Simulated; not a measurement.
## Straining PbClF

Computed with an electronic-structure code, DFT PBE+D3(BJ), scalar-relativistic, plane waves, PAW. Settings: 420 eV cutoff, 6×6×4 k-mesh, Gaussian smearing of 0.02 eV, no spin polarisation.

The relaxed crystal:

```xyz
6
Lattice="4.1119 0.0000 0.0000 0.0000 4.1119 0.0000 0.0000 0.0000 7.2487" Properties=species:S:1:pos:R:3 pbc="T T T"
Pb    2.0560    0.0000    1.5075
Pb    0.0000    2.0560    5.7413
Cl    2.0560    0.0000    4.6820
Cl    0.0000    2.0560    2.5667
F     0.0000    0.0000    0.0000
F     2.0560    2.0560    0.0000
```

Deformation: biaxial strain in the a-b plane, with the length and tilt of c and the atoms relaxed, all within the symmetry that the strain leaves. Energies are extrapolated to zero smearing. Stress is positive in compression, on the Cartesian axes of the cell above. Gaps are Kohn–Sham gaps over the whole zone.

Spin-orbit coupling is left out, which matters for the bands and energies of heavy elements.

```
strain (%)  ΔE (meV/atom) a (Å) b (Å) c (Å)  σxx (GPa)  σyy (GPa)  σzz (GPa) gap (eV)
      -6.0           38.8  3.865  3.865  7.908       5.21       5.21       0.00      3.30
      -4.0           16.6  3.947  3.947  7.652       3.36       3.36       0.01      3.36
      -2.0            4.0  4.030  4.030  7.438       1.59       1.59       0.01      3.45
      +0.0            0.0  4.112  4.112  7.249       0.04       0.04       0.02      3.52
      +2.0            3.3  4.194  4.194  7.078      -1.27      -1.27      -0.01      3.52
      +4.0           12.4  4.276  4.276  6.912      -2.26      -2.26      -0.01      3.52
      +6.0           25.6  4.359  4.359  6.748      -2.94      -2.94       0.00      3.52
```

Cost: 7 runs of about 5.6 core-minutes in all, on Arm Neoverse V2 (shared hosts).